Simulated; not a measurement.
# TiPt: pressure up to the limit of the methods, part 2 of 2

Aim: compress TiPt step by step, far beyond the usual range, and follow pressure and electronic structure. Methods of the runs shown: LAPW and crystal datasets. Companion runs by PAW are cited. Its runs: the reference run (LAPW); volume scaled by 1 (crystal datasets); volume scaled by 0.75 (LAPW); volume scaled by 0.7 (LAPW); volume scaled by 0.5 (LAPW and crystal datasets).

DFT PBE; a cell built from a prototype. «Crystal datasets» are all-electron PAW datasets made for this crystal. Earlier steps stand in the parts before.

**4. Volume scaled by 0.75, LAPW**

The input, input.yaml:

```yaml
crystal:
  lattice:
    - [2.8885902932, 0.0, 0.0]
    - [0.0, 2.8885902932, 0.0]
    - [0.0, 0.0, 2.8885902932]
  atoms:
    - { symbol: Ti, position: [0.5, 0.5, 0.5] }
    - { symbol: Pt, position: [0.0, 0.0, 0.0] }
kpoints:
  mp_grid: { grid: [11, 11, 11] }
  band_path:
    path:
      - [0.0, 0.0, 0.0]
      - [0.0, 0.5, 0.0]
      - [0.5, 0.5, 0.0]
      - [0.0, 0.0, 0.0]
      - [0.5, 0.5, 0.5]
      - [0.0, 0.5, 0.0]
      - [0.5, 0.5, 0.5]
      - [0.5, 0.5, 0.0]
    npoints: 6
scf:
  occupations: { method: fermi_dirac, width: 0.05 }
hamiltonian:
  xc: pbe
  pseudopotentials: { kind: all_electron, lapw: { basis_error: 0.001 } }
output:
  forces: true
  stress: true
  eigenvalues: true
  populations: true
```

Run with:

```console
$ dft run input.yaml --threads 1 --pin off --max-ram 2048MiB --backend cpu --events-out ev --progress --plain --runs-dir out
```

Standard output, shortened:

```text
Ti: projections on atomic orbitals take those of the free atom 1s2 2s2 2p6 3s2 3p6 3d2 4s2, of charge +0.00 (hamiltonian.pseudopotentials.projection_atoms)
Pt: projections on atomic orbitals take those of the free atom 1s2 2s2 2p6 3s2 3p6 3d10 4s2 4p6 4d10 4f14 5s2 5p6 5d9 6s1, of charge +0.00 (hamiltonian.pseudopotentials.projection_atoms)
LAPW: plane waves up to 9.124 Å⁻¹, error target 1.0e-3 eV per atom; small_component_spin mean_spin; Ti in spheres of 1.206 Å, 18 of its electrons in bands, Dirac shells []; Pt in spheres of 1.296 Å, 42 of its electrons in bands, Dirac shells []
[...]
Pseudopotentials: kind: all_electron
Pseudopotential: Ti, LAPW, valence charge 18, Koelling and Harmon's equation, gaussian nucleus
Pseudopotential: Pt, LAPW, valence charge 42, Koelling and Harmon's equation, gaussian nucleus
Functional definition: PBE
[...]
Crystal: 2 atoms, lattice volume = 24.102 Å³
[...]
SCF iter  11: F=-524190.297389 eV  HF=-524190.297389 eV  |F-HF|=3.03e-9  |Δ(HF+E_count)|=   2.40e-7  Δρ=4.86e-6  dr2=5.77e-9  ethr=1.50e-9  ⟨swp⟩=2.0  Hψ=6028  notcnv=0
[...]
NSCF: frozen V_eff on 43 k-points
SCF converged after 11 iterations
Free energy (F): -524190.297389 eV
[...]
E sigma→0 (E₀):  -524190.286318 eV
Entropy (-TS):   -0.022141 eV (-11.071 meV/atom)
Fermi energy:    30.040385 eV
[...]
--- Forces (eV/Å), atoms counted from 1 ---
  atom   1  Ti    -0.00000000    -0.00000000    -0.00000000
  atom   2  Pt    -0.00000000     0.00000000    -0.00000000
[...]
--- Stress (GPa, compression-positive) ---
       99.670738       0.000000       0.000000
        0.000000      99.670738      -0.000000
        0.000000      -0.000000      99.670738
  P = ⅓ Tr σ = 99.6707 GPa (996.707 kbar)
--- Band table (eV; the first three rows and the last of 56) ---
[...]
--- Löwdin populations: 2 sites ---
  site symbol       q [e]
     0     Ti     21.9684
     1     Pt     77.7966
  spilling = 0.002350 (of n_electrons = 100.000000)
```

It took 14 s on 1 thread of AMD EPYC 9R45 (Zen 5), shared host; peak memory 0.44 GiB.

In short: pressure 99.67 GPa; no gap.

**5. Volume scaled by 0.7, LAPW**

input.yaml, as its differences from that of step 4:

```diff
@@ -2,5 +2,5 @@
   lattice:
-    - [2.8885902932, 0.0, 0.0]
-    - [0.0, 2.8885902932, 0.0]
-    - [0.0, 0.0, 2.8885902932]
+    - [2.8229176323, 0.0, 0.0]
+    - [0.0, 2.8229176323, 0.0]
+    - [0.0, 0.0, 2.8229176323]
   atoms:
```

Run with:

```console
$ dft run input.yaml --threads 1 --pin off --max-ram 2048MiB --backend cpu --events-out ev --progress --plain --runs-dir out
```

Standard output, shortened:

```text
Ti: projections on atomic orbitals take those of the free atom 1s2 2s2 2p6 3s2 3p6 3d2 4s2, of charge +0.00 (hamiltonian.pseudopotentials.projection_atoms)
Pt: projections on atomic orbitals take those of the free atom 1s2 2s2 2p6 3s2 3p6 3d10 4s2 4p6 4d10 4f14 5s2 5p6 5d9 6s1, of charge +0.00 (hamiltonian.pseudopotentials.projection_atoms)
LAPW: plane waves up to 9.354 Å⁻¹, error target 1.0e-3 eV per atom; small_component_spin mean_spin; Ti in spheres of 1.175 Å, 18 of its electrons in bands, Dirac shells []; Pt in spheres of 1.269 Å, 48 of its electrons in bands, Dirac shells []
[...]
Pseudopotentials: kind: all_electron
Pseudopotential: Ti, LAPW, valence charge 18, Koelling and Harmon's equation, gaussian nucleus
Pseudopotential: Pt, LAPW, valence charge 48, Koelling and Harmon's equation, gaussian nucleus
Functional definition: PBE
[...]
Crystal: 2 atoms, lattice volume = 22.495 Å³
[...]
SCF iter  11: F=-524189.091512 eV  HF=-524189.091512 eV  |F-HF|=7.57e-10  |Δ(HF+E_count)|=   1.39e-7  Δρ=2.57e-6  dr2=8.19e-10  ethr=6.95e-10  ⟨swp⟩=2.0  Hψ=6583  notcnv=0
[...]
NSCF: frozen V_eff on 43 k-points
SCF converged after 11 iterations
Free energy (F): -524189.091512 eV
[...]
E sigma→0 (E₀):  -524189.080749 eV
Entropy (-TS):   -0.021525 eV (-10.763 meV/atom)
Fermi energy:    32.449011 eV
[...]
--- Forces (eV/Å), atoms counted from 1 ---
  atom   1  Ti    -0.00000000     0.00000000    -0.00000000
  atom   2  Pt    -0.00000000    -0.00000000     0.00000000
[...]
--- Stress (GPa, compression-positive) ---
      142.916823       0.000000       0.000000
        0.000000     142.916823       0.000000
        0.000000       0.000000     142.916823
  P = ⅓ Tr σ = 142.9168 GPa (1429.168 kbar)
--- Band table (eV; the first three rows and the last of 56) ---
[...]
--- Löwdin populations: 2 sites ---
  site symbol       q [e]
     0     Ti     22.0420
     1     Pt     77.7405
  spilling = 0.002174 (of n_electrons = 100.000000)
```

Wall time 15 s (1 thread of AMD EPYC 9R45 (Zen 5), shared host); peak memory 0.46 GiB.

Read from it: pressure 142.92 GPa; no gap.

**6. Volume scaled by 0.5, LAPW**

input.yaml, as its differences from that of step 5:

```diff
@@ -2,5 +2,5 @@
   lattice:
-    - [2.8229176323, 0.0, 0.0]
-    - [0.0, 2.8229176323, 0.0]
-    - [0.0, 0.0, 2.8229176323]
+    - [2.5234160508, 0.0, 0.0]
+    - [0.0, 2.5234160508, 0.0]
+    - [0.0, 0.0, 2.5234160508]
   atoms:
```

Run with:

```console
$ dft run input.yaml --threads 1 --pin off --max-ram 2048MiB --backend cpu --events-out ev --progress --plain --runs-dir out
```

Standard output, shortened:

```text
Ti: projections on atomic orbitals take those of the free atom 1s2 2s2 2p6 3s2 3p6 3d2 4s2, of charge +0.00 (hamiltonian.pseudopotentials.projection_atoms)
Pt: projections on atomic orbitals take those of the free atom 1s2 2s2 2p6 3s2 3p6 3d10 4s2 4p6 4d10 4f14 5s2 5p6 5d9 6s1, of charge +0.00 (hamiltonian.pseudopotentials.projection_atoms)
LAPW: plane waves up to 10.555 Å⁻¹, error target 1.0e-3 eV per atom; small_component_spin mean_spin; Ti in spheres of 1.035 Å, 20 of its electrons in bands, Dirac shells []; Pt in spheres of 1.151 Å, 48 of its electrons in bands, Dirac shells []
[...]
Pseudopotentials: kind: all_electron
Pseudopotential: Ti, LAPW, valence charge 20, Koelling and Harmon's equation, gaussian nucleus
Pseudopotential: Pt, LAPW, valence charge 48, Koelling and Harmon's equation, gaussian nucleus
Functional definition: PBE
[...]
Crystal: 2 atoms, lattice volume = 16.068 Å³
[...]
SCF iter   9: F=-524176.945159 eV  HF=-524176.945159 eV  |F-HF|=3.18e-8  |Δ(HF+E_count)|=   1.08e-7  Δρ=9.60e-6  dr2=1.79e-8  ethr=3.78e-10  ⟨swp⟩=2.0  Hψ=6803  notcnv=0
[...]
NSCF: frozen V_eff on 43 k-points
SCF converged after 9 iterations
Free energy (F): -524176.945159 eV
[...]
E sigma→0 (E₀):  -524176.938843 eV
Entropy (-TS):   -0.012631 eV (-6.316 meV/atom)
Fermi energy:    46.548955 eV
[...]
--- Forces (eV/Å), atoms counted from 1 ---
  atom   1  Ti    -0.00000000    -0.00000000    -0.00000000
  atom   2  Pt    -0.00000000     0.00000000    -0.00000000
[...]
--- Stress (GPa, compression-positive) ---
      550.976960       0.000000       0.000000
        0.000000     550.976960       0.000000
        0.000000       0.000000     550.976960
  P = ⅓ Tr σ = 550.9770 GPa (5509.770 kbar)
--- Band table (eV; the first three rows and the last of 56) ---
[...]
--- Löwdin populations: 2 sites ---
  site symbol       q [e]
     0     Ti     22.4300
     1     Pt     77.3984
  spilling = 0.001717 (of n_electrons = 100.000000)
```

Wall time 15 s (1 thread of AMD EPYC 9R45 (Zen 5), shared host); peak memory 0.46 GiB.

In short: pressure 550.98 GPa; no gap.

At the corners of the path (eV, zero at the Fermi level):

```tsv
point	band 31	band 32	band 33	band 34	band 35	band 36	band 37
Γ	-6.49	-6.49	-6.49	0.84	0.84	5.36	5.36
X	-6.71	-5.28	-4.99	-4.82	-0.80	-0.80	1.38
M	-9.92	-2.15	-0.72	2.00	2.39	2.39	4.55
Γ	-6.49	-6.49	-6.49	0.84	0.84	5.36	5.36
R	-4.49	-4.49	-4.49	-1.89	-1.89	4.82	4.82
X	-6.71	-5.28	-4.99	-4.82	-0.80	-0.80	1.38
R	-4.49	-4.49	-4.49	-1.89	-1.89	4.82	4.82
M	-9.92	-2.15	-0.72	2.00	2.39	2.39	4.55
```

**7. Volume scaled by 0.5, crystal datasets**

The input, input.yaml:

```yaml
crystal:
  lattice:
    - [2.5234160508, 0.0, 0.0]
    - [0.0, 2.5234160508, 0.0]
    - [0.0, 0.0, 2.5234160508]
  atoms:
    - { symbol: Ti, position: [0.5, 0.5, 0.5] }
    - { symbol: Pt, position: [0.0, 0.0, 0.0] }
kpoints:
  mp_grid: { grid: [11, 11, 11] }
scf:
  occupations: { method: fermi_dirac, width: 0.05 }
hamiltonian:
  xc: pbe
  pseudopotentials: { kind: all_electron, datasets: crystal }
output:
  forces: true
  stress: true
  eigenvalues: true
  efg: { contact_densities: true }
```

Run with:

```console
$ dft run input.yaml --threads 1 --pin off --max-ram 2048MiB --backend cpu --events-out ev --progress --plain --runs-dir out
```

Standard output, shortened:

```text
[...]
band count auto-derived: 28 (N_el = 44.0; filled up to band 22; 27 by the electrons, moments and atoms)
Pt: output.efg is read without spin–orbit coupling, which moves field gradients at and beside such atoms by some per cent and up to a factor of two; PAW files take it under magnetization.noncollinear and magnetization.spin_orbit
[...]
Pseudopotentials: kind: all_electron
Pseudopotential: Ti, paw, valence charge 12, recommended cutoff 680 eV (normal), Koelling and Harmon's equation, gaussian nucleus
Pseudopotential: Pt, paw, valence charge 32, recommended cutoff 680 eV (normal), Koelling and Harmon's equation, gaussian nucleus
Functional definition: PBE
[...]
Crystal: 2 atoms, lattice volume = 16.068 Å³
Basis set: ecut = 680 eV, 619 PW (Γ), exchange–correlation on 48×48×48 points (8 copies of the dense FFT grid, shifted against one another)
[...]
Fermi energy:    46.548968 eV
[...]
  The terms above E_closure are by the made datasets' own strengths, without shells solved beside the bands.
--- Forces (eV/Å), atoms counted from 1 ---
  atom   1  Ti     0.00000000    -0.00000000    -0.00000000
  atom   2  Pt    -0.00000000     0.00000000     0.00000000
[...]
--- Stress (GPa, compression-positive) ---
      550.978977       0.000000       0.000000
        0.000000     550.978977       0.000000
        0.000000       0.000000     550.978977
  P = ⅓ Tr σ = 550.9790 GPa (5509.790 kbar)
--- PAW observables at the nuclei: V_zz in 10²¹ V/m², potentials from the cell's mean, atoms counted from 1 ---
  atom   1  Ti V_zz =    +0.000000   η = 0.0000   by run symmetry: forbidden
            electrostatic potential = -2565.881033 V   contact ρ = 56842.380981 e/Å³
  atom   2  Pt V_zz =    -0.000000   η = 0.0000   by run symmetry: forbidden
            electrostatic potential = -16144.589284 V   contact ρ = 12078234.914314 e/Å³
--- Band table (eV; the first three rows and the last of 56) ---
[... band rows left out ...]
[...]
```

Run time: 8.4 s. Hardware: 1 thread of AMD EPYC 9R45 (Zen 5), shared host; peak memory 0.72 GiB.

In short: pressure 550.98 GPa; no gap.

**8. The series in one table**

Rows by PAW come from runs of the same series that aren't printed here.

| method | volume over the first | volume (Å³/atom) | pressure (GPa) | SCF cycles, all passes |
| --- | --- | --- | --- | --- |
| LAPW | 1 | 16.068 | -0.03 | 10 |
| LAPW | 0.75 | 12.051 | 99.67 | 11 |
| LAPW | 0.7 | 11.248 | 142.92 | 11 |
| LAPW | 0.5 | 8.034 | 550.98 | 9 |
| PAW | 1 | 16.068 | -0.01 | 6 |
| PAW | 0.75 | 12.051 | 99.73 | 6 |
| PAW | 0.7 | 11.248 | 142.98 | 6 |
| PAW | 0.5 | 8.034 | 550.96 | 7 |
| crystal datasets | 1 | 16.068 | -0.03 | 10 |
| crystal datasets | 0.5 | 8.034 | 550.98 | 9 |

**9. What came out**

What follows sums up all 2 parts.

```
                                      quantity      value
            LAPW pressure at 0.5 of the volume  551.0 GPa
             PAW pressure at 0.5 of the volume  551.0 GPa
crystal datasets pressure at 0.5 of the volume  551.0 GPa
   fitted bulk modulus at zero pressure (LAPW)    194 GPa
                       its pressure derivative       4.03
```

In words: At 0.5 of the starting volume LAPW gives 551 GPa. One third-order Birch-Murnaghan curve follows these points (B₀ = 194 GPa, B′ = 4.03, misfit at most 0.35 GPa). A fit over so wide a range leans to the high pressures, so B₀ can be off by several per cent. Where LAPW's pressure is over 3 GPa, PAW's departs from it by at most 0.1 %, at 0.75 of the volume. The ions are at rest, and the electrons smeared by 0.05 eV. Spin-orbit coupling is left out, though the cell holds Pt; in elements this heavy it can shift bands and gaps by tenths of an eV.
